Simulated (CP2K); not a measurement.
# YSb under changes of volume

One of the cells (29.647 Å³/atom); the others are scaled copies at fixed shape and fractional positions:

```xyz
2
Lattice="4.3770 0.0000 0.0000 2.1885 3.7906 0.0000 2.1885 1.2635 3.5738" Properties=species:S:1:pos:R:3 pbc="T T T"
Sb    0.0000    0.0000    0.0000
Y     4.3770    2.5271    1.7869
```

| Quantity | Value |
| --- | --- |
| Program | CP2K 2026.2 |
| Functional | LDA |
| Potentials or basis | GTH_POTENTIALS Sb GTH-PADE-q5, Y GTH-PADE-q11; TZVP-MOLOPT-PBE-GTH basis |
| Density cutoff | 6123 eV |
| k mesh | 8 × 8 × 8 |
| Occupations | fermi-dirac, width 0.05 eV |
| Spin | no spin polarisation |

| volume (Å³/atom) | energy over the lowest point (meV/atom) | pressure (GPa) |
| --- | --- | --- |
| 27.868 | 0.00 | -0.3 |
| 28.461 | 3.83 | -1.7 |
| 29.054 | 12.59 | -3.0 |
| 29.647 | ? | ? |
| 30.240 | 42.93 | -5.1 |
| 30.833 | 63.64 | -6.0 |
| 31.426 | 87.56 | -6.9 |

What does the run at 29.647 Å³/atom give?

Energy over the lowest point 25.77 meV/atom; pressure -4.1 GPa.

Worked out: A Birch-Murnaghan fit of order 3 (a polynomial in V^(-2/3)) to the other rows has its minimum at 27.74 Å³/atom, just outside them, with B0 = V·E''(V) = 71 GPa and B' = 4.1. It gives 25.77 meV/atom at 29.647 Å³/atom, against the run's 25.77, and -dE/dV = -4.1 GPa, against -4.1.

Energies are extrapolated to zero smearing.

Caveats: the basis of atomic orbitals isn't converged, which shifts pressures, moduli and gaps.

Timing: 7 timed runs behind this (LDA single point; inputs of 2 atoms) took 42 to 59 s of wall time each (median 53 s), on one thread of Arm Neoverse V1. Launch command: `OMP_NUM_THREADS=1 cp2k.psmp -i ysb_eos.inp -o ysb_eos.out`. The hosts were shared with other jobs.
